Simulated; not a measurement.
## Charge transition levels of the Mn on the Ca site in CaF$_{2}$, term by term

Method: DFT PBE, scalar-relativistic, plane waves, PAW. (420 eV cutoff, 2×2×2 k-mesh, shifted by half a step, Gaussian smearing of 0.01 eV, collinear spin)

Host crystal, relaxed:

```
Ca F
1.0
     0.00000    2.75588    2.75588
     2.75588    0.00000    2.75588
     2.75588    2.75588    0.00000
Ca F
1 2
Cartesian
  0.0000 0.0000 0.0000
  4.1338 4.1338 4.1338
  1.3779 1.3779 1.3779
```

The Mn on the Ca site was set at (0.000, 0.000, 0.000) of the host cell, in a supercell of 48 sites (670 Å³), relaxed at fixed cell in each charge q. The host's Kohn–Sham gap is 7.14 eV and its static dielectric constant 8.7 (mean). For each charge: the supercell's free energy over the neutral one with q electrons exchanged at the valence band top, F(q) − F(0) + qE_v; the image-charge term; and the term that aligns the potential far from the defect with the host's.

```json
{"q": "+1", "F(q) − F(0) + qE_v (eV)": "-1.511", "image charge (eV)": "0.272", "alignment (eV)": "-0.174"}
{"q": "0", "F(q) − F(0) + qE_v (eV)": "0.000", "image charge (eV)": "0.000", "alignment (eV)": "0.000"}
{"q": "-1", "F(q) − F(0) + qE_v (eV)": "6.724", "image charge (eV)": "0.272", "alignment (eV)": "-0.048"}
```

Problem. Add the terms and find the levels between neighbouring charges, ε(q/q′) = [A(q′) − A(q)]/(q − q′), with and without the two corrections.

Solution. A(q): -1.414 eV for +1, 0.000 eV for 0, 6.947 eV for -1.
```tsv
level	corrected (eV over E_v)	uncorrected (eV)
(+1/0)	1.41	1.51
(0/-1)	6.95	6.72
```

As a check, a point charge in a simple cubic cell of this volume has q²αe²/(2εL) = 0.267 q² eV (e² = 14.40 eV Å, α = 2.837, L = 8.75 Å); the shape of the real cell can change it somewhat. The term grows as q², so it pushes donor levels down and acceptor levels up. The program doubts the alignment for q = +1, -1, so levels beside it are uncertain by about that term.

Problem. Which of these charges is lowest with the Fermi level at the valence band top, at mid-gap and at the conduction band bottom?

Solution. The line A(q) + qE_F that lies lowest gives the charge: +1 at E_F = 0.00 eV, 0 at E_F = 3.57 eV, -1 at E_F = 7.14 eV. In charge +1, -1 the cell has partly filled levels, from a carrier spread over the host's bands, a defect level that the small cell broadens into a band, or a degenerate defect level that the symmetric start can't split, so the levels beside it are doubtful. Charges beyond those computed could lie lower near the band edges.

Problem. The neutral defect forms at 5.11 eV with atoms taken from and returned to the elements. What are the formation energies at those three Fermi levels, and what share of sites would hold the defect at 1200 K with E_F at mid-gap, if the host still stood at that temperature?

Solution. E_f = E_f(0) + A(q) + qE_F = 3.70, 5.11, 4.92 eV. In the dilute limit the share is exp(−E_f/k_BT) = exp(−5.115/0.1034) = 3.3×10⁻²², leaving out degeneracy and vibrational entropy. Both elements stand at their elemental potentials, a limit that the host or competing compounds often put out of reach. The small cell and the narrow Kohn–Sham gap leave errors of tenths of an eV or more, which change the share by orders of magnitude.

Mn stays neutral relative to the lattice at mid-gap, as expected for Mn²⁺ replacing Ca²⁺: the substitution needs no compensating charge, and the high-spin d⁵ shell is half filled. Oxidation breaks into that shell, while an added electron must pair in a d orbital or enter the Ca-derived conduction band. The computed levels fit this picture, but they don't establish a stable Mn³⁺ or Mn⁺ centre. In a cubic fluoride field both d⁴ and d⁶ would be orbitally degenerate, so a Jahn–Teller distortion could shift either level.

The tiny equilibrium share at mid-gap contrasts with the well-known doping of CaF₂ with Mn, as in thermoluminescent phosphors. The likely cause is the choice of reservoirs: exchanging Mn metal for Ca metal gives up the stronger binding of calcium to fluorine. Exchange between the two difluorides largely offsets that cost, leaving mainly the mismatch of the smaller Mn²⁺ ion with its site. The formation energy therefore reflects strongly reducing conditions and isn't evidence of intrinsically poor solubility.

Run times: 7 of the runs behind this took 3.8 s to 2.6 min of wall time each (median 86 s), on 1 to 10 threads of Arm Neoverse V2 or Intel Xeon Platinum 8259CL (Skylake/Cascade Lake), where recorded. For example: PBE single point, 4.8 s on 4 threads; PBE relaxation (3 runs), 86 s to 2.6 min each on 4 threads. Launch command of the longest: `dft run input.yaml --threads 4 --pin off --max-ram 6144MiB --backend cpu --events-out ev --progress --plain --runs-dir out`. This isn't a like-for-like benchmark. Some machines were shared with other jobs. The program was a development build.
